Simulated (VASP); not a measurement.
# Bi2Te2Se in VASP: single point with PBE

Aim: the single point of Bi2Te2Se with PBE.

Everything below comes from runs of VASP 6.6.1. Logs are shortened: lines on timing, memory, paths and dates and some standing lists are left out, and cuts for length are marked.

## (1) The cell of the first run

The cell holds a slab with vacuum, 10 atoms: a = 4.351 Å, b = 4.351 Å, c = 32.881 Å, α = 90.00°, β = 90.00°, γ = 120.00°.

## (2) Single point, PBE ((0 0 1) slab, atoms relaxed)

Input file INCAR:

```
PREC     = Accurate       # precision mode
ENCUT    = 520            # plane-wave cutoff, eV
EDIFF    = 1E-7           # SCF threshold, eV
ISMEAR   = 0              # smearing method
SIGMA    = 0.05           # smearing width, eV
LREAL    = F              # projectors in reciprocal space
LASPH    = T              # aspherical terms in the spheres
NELM     = 100            # most SCF steps
ALGO     = Fast           # electronic algorithm
ISIF     = 2              # what is computed and relaxed
LWAVE    = F              # write WAVECAR
LCHARG   = F              # write CHGCAR
LDIPOL   = T            
IDIPOL   = 3            
DIPOL    = 0.5 0.5 0.500
GGA      = PE             # functional
NBANDS   = 59             # bands
```

Input file KPOINTS:

```
Automatic mesh
0
Gamma
  9 9 1
```

Input file POSCAR:

```
Bi2Te2Se
1.0
    4.3506857628      0.0000000000      0.0000000000
   -2.1753428814      3.7678043944      0.0000000000
    0.0000000000      0.0000000000     32.8806200021
Te Bi Se
4 4 2
Direct
    0.0000000000      0.0000000000      0.2281164789
    0.3333333333      0.6666666667      0.4488466466
    0.6666666667      0.3333333333      0.5511530398
    0.0000000000      0.0000000000      0.7718830203
    0.3333333333      0.6666666667      0.2816074819
    0.0000000000      0.0000000000      0.3951271353
    0.0000000000      0.0000000000      0.6048751609
    0.6666666667      0.3333333333      0.7183943994
    0.6666666667      0.3333333333      0.3384156934
    0.3333333333      0.6666666667      0.6615809435
```

Potentials or basis: VASP PAW PBE potentials, release 64 (Te, Bi_d, Se).

Launch:

```console
cat potpaw_PBE.64/Te/POTCAR potpaw_PBE.64/Bi_d/POTCAR potpaw_PBE.64/Se/POTCAR > POTCAR
mpirun -np 1 vasp_std > vasp.out
```

OUTCAR:

```text
PREC = Accurate
   ENCUT = 520
   EDIFF = 1E-7
   ISMEAR = 0
   LREAL = F
   LASPH = T
   NELM = 100
   ISIF = 2
   GGA = PE

 ion  position               nearest neighbor table
   1  0.000  0.000  0.228-   5 3.07   5 3.07   5 3.07
   2  0.333  0.667  0.449-   6 3.07   6 3.07   6 3.07
   3  0.667  0.333  0.551-   7 3.07   7 3.07   7 3.07
   4  0.000  0.000  0.772-   8 3.07   8 3.07   8 3.07
   5  0.333  0.667  0.282-   1 3.07   1 3.07   1 3.07   9 3.13   9 3.13   9 3.13
   6  0.000  0.000  0.395-   2 3.07   2 3.07   2 3.07   9 3.13   9 3.13   9 3.13
   7  0.000  0.000  0.605-   3 3.07   3 3.07   3 3.07  10 3.13  10 3.13  10 3.13
   8  0.667  0.333  0.718-   4 3.07   4 3.07   4 3.07  10 3.13  10 3.13  10 3.13
   9  0.667  0.333  0.338-   6 3.13   6 3.13   6 3.13   5 3.13   5 3.13   5 3.13
  10  0.333  0.667  0.662-   7 3.13   7 3.13   7 3.13   8 3.13   8 3.13   8 3.13

  LATTYP: Found a hexagonal cell.
 ALAT       =     4.3506857628
 C/A-ratio  =     7.5575717932

  Lattice vectors:

 A1 = (   4.3506857628,   0.0000000000,   0.0000000000)
 A2 = (  -2.1753428814,   3.7678043944,   0.0000000000)
 A3 = (   0.0000000000,   0.0000000000,  32.8806200021)

Analysis of symmetry for initial positions (statically):
=====================================================================
 Subroutine PRICEL returns:
 Original cell was already a primitive cell.

 Routine SETGRP: Setting up the symmetry group for a
 hexagonal supercell.

 Subroutine GETGRP returns: Found 12 space group operations
 (whereof 12 operations were pure point group operations)
 out of a pool of 24 trial point group operations.

The static configuration has the point symmetry D_3d.

Analysis of symmetry for dynamics (positions and initial velocities):
=====================================================================
 Subroutine PRICEL returns:
 Original cell was already a primitive cell.

 Routine SETGRP: Setting up the symmetry group for a
 hexagonal supercell.

 Subroutine GETGRP returns: Found 12 space group operations
 (whereof 12 operations were pure point group operations)
 out of a pool of 24 trial point group operations.

The dynamic configuration has the point symmetry D_3d.

 Subroutine INISYM returns: Found 12 space group operations
 (whereof 12 operations are pure point group operations),
 and found     1 'primitive' translations

----------------------------------------------------------------------------------------

                                     Primitive cell
[... 110 lines left out ...]
   EFERMI_NEDOS =   21; number of points for ismear=-14 and -15
   IALGO  =     68    algorithm
   IMIX   =      4    mixing-type and parameters
     AMIX     =   0.40;   BMIX     =  1.00
     AMIX_MAG =   1.60;   BMIX_MAG =  1.00
  volume/ion in A,a.u.               =      53.90       363.73
  Fermi-wavevector in a.u.,A,eV,Ry     =   0.921092  1.740612 11.543336  0.848411
  Thomas-Fermi vector in A             =   2.046471
   LORBIT       =      0    0 simple, 1 ext, 2 COOP (PROOUT), +10 PAW based schemes
   GGA     = PE    functional components
   LHFCALC =     F    Hartree Fock is set to
   AEXX    =    0.0000 exact exchange contribution
   IVDW    =     0    specifies the selected vdW correction
   LEPSILON=     F    determine dielectric tensor
   LRPA    =     F    only Hartree local field effects (RPA)
 non-spin polarized calculation
 RMM-DIIS sequential band-by-band and
 Gauss-broadening in eV      SIGMA  =   0.05
  energy-cutoff  :      520.00
  volume of cell :      539.00
 maximum number of plane-waves:     14554
   NGX = 17   NGY = 17   NGZ =123

 number of electron      96.0000008 magnetization

 dipolmoment           0.000000      0.000000     -0.000279 electrons x Angstroem

 Free energy of the ion-electron system (eV)
  ---------------------------------------------------
  ext. energy  EPLUGINS =         0.00000000
  ---------------------------------------------------
  free energy    TOTEN  =       -38.14640458 eV

  energy without entropy =      -38.14640458  energy(sigma->0) =      -38.14640458

 E-fermi :   1.1872     XC(G=0):  -6.0723

 val. band max:        0.9164463386   @ k =   0.0000   0.0000   0.0000
 cond. band min:       1.6339653516   @ k =   0.0000   0.0000   0.0000
 fundamental gap:      0.7175190130
 Fermi energy:         1.1872332528

 k-point     1 :       0.0000    0.0000    0.0000
  band No.  band energies     occupation
      1     -21.7150      2.00000
      2     -21.7150      2.00000
      3     -21.7133      2.00000
      4     -21.7133      2.00000
      5     -21.7065      2.00000
      6     -21.7048      2.00000
[... 733 lines left out ...]
     58       5.2346      0.00000
     59       5.2433      0.00000

------------------------ aborting loop because EDIFF is reached ----------------------------------------

 vacuum level on the upper side and lower side of the slab       (xc-potential included)        -0.102        -0.098

  FORCE on cell =-STRESS in cart. coord.  units (eV):
  Direction    XX          YY          ZZ          XY          YZ          ZX
  --------------------------------------------------------------------------------------
  -------------------------------------------------------------------------------------
  Total       -0.1690188     -0.1690188      0.0239173     -0.0000000     -0.0000000      0.0000000
  in kB       -0.5024114     -0.5024114      0.0710945     -0.0000000     -0.0000000      0.0000000
  external PRESSURE =      -0.3112428 kB  Pullay stress =       0.0000000 kB

 VOLUME and BASIS-vectors are now :
 -----------------------------------------------------------------------------
  energy-cutoff  :      520.00
  volume of cell :      539.00
      direct lattice vectors                 reciprocal lattice vectors
     4.350685763  0.000000000  0.000000000     0.229848823  0.132703280  0.000000000
    -2.175342881  3.767804394  0.000000000     0.000000000  0.265406559  0.000000000
     0.000000000  0.000000000 32.880620002     0.000000000  0.000000000  0.030413052

 POSITION                                       TOTAL-FORCE (eV/Angst)
 -----------------------------------------------------------------------------------
      0.00000      0.00000      7.50061         0.000000      0.000000     -0.010018
     -0.00000      2.51187     14.75836         0.000000      0.000000      0.011531
      2.17534      1.25593     18.12225        -0.000000     -0.000000     -0.011531
      0.00000      0.00000     25.37999        -0.000000     -0.000000      0.010018
     -0.00000      2.51187      9.25943         0.000000      0.000000      0.008818
      0.00000      0.00000     12.99203         0.000000      0.000000     -0.009010
      0.00000      0.00000     19.88867        -0.000000      0.000000      0.009010
      2.17534      1.25593     23.62125         0.000000      0.000000     -0.008818
      2.17534      1.25593     11.12732        -0.000000      0.000000     -0.000785
     -0.00000      2.51187     21.75319        -0.000000     -0.000000      0.000785
 -----------------------------------------------------------------------------------
    total drift:                                0.000000     -0.000000     -0.120016

  FREE ENERGIE OF THE ION-ELECTRON SYSTEM (eV)
  ---------------------------------------------------
  free  energy   TOTEN  =       -38.1464045758 eV

  energy  without entropy=      -38.1464045758  energy(sigma->0) =      -38.14640458

 vacuum level on the upper side and lower side of the slab         6.261         6.264
```

stdout:

```text
POSCAR found type information on POSCAR TeBiSe
 POSCAR found :  3 types and      10 ions
 scaLAPACK will be used
 LDA part: xc-table for (Slater+PW92), standard interpolation
 POSCAR, INCAR and KPOINTS ok, starting setup
 FFT: planning ... GRIDC
 FFT: planning ... GRID_SOFT
 FFT: planning ... GRID
 WAVECAR not read
 entering main loop
WARNING in EDDRMM: call to ZHEGV failed, returncode =   8  4     59
```

Run time: 17 min. Hardware: 1 thread of AMD EPYC 7R13 (Zen 3), shared host; peak memory 0.74 GiB.

What came out:

```yaml
Free_energy: -38.1464 eV
Largest_force: 0.012 eV/Å
Band_gap_on_the_k_mesh: 0.72 eV, direct
```

Forces in eV/Å, atoms in the order of the input:
```
Te   0.000  0.000 -0.010
Te   0.000  0.000  0.012
Te   0.000  0.000 -0.012
Te   0.000  0.000  0.010
Bi   0.000  0.000  0.009
Bi   0.000  0.000 -0.009
Bi   0.000  0.000  0.009
Bi   0.000  0.000 -0.009
Se   0.000  0.000 -0.001
Se   0.000  0.000  0.001
```

Levels at points of the mesh, in eV from the valence-band top:
| k point | band 44 | band 45 | band 46 | band 47 | band 48 | band 49 | band 50 | band 51 | band 52 | band 53 |
| --- | --- | --- | --- | --- | --- | --- | --- | --- | --- | --- |
| (0.00, 0.00, 0.00) | -0.45 | -0.45 | -0.40 | -0.40 | 0.00 | 0.72 | 0.93 | 1.66 | 1.66 | 1.74 |

Caveat: spin-orbit coupling is left out, which as a rule narrows the gap of such compounds by several tenths of an eV.
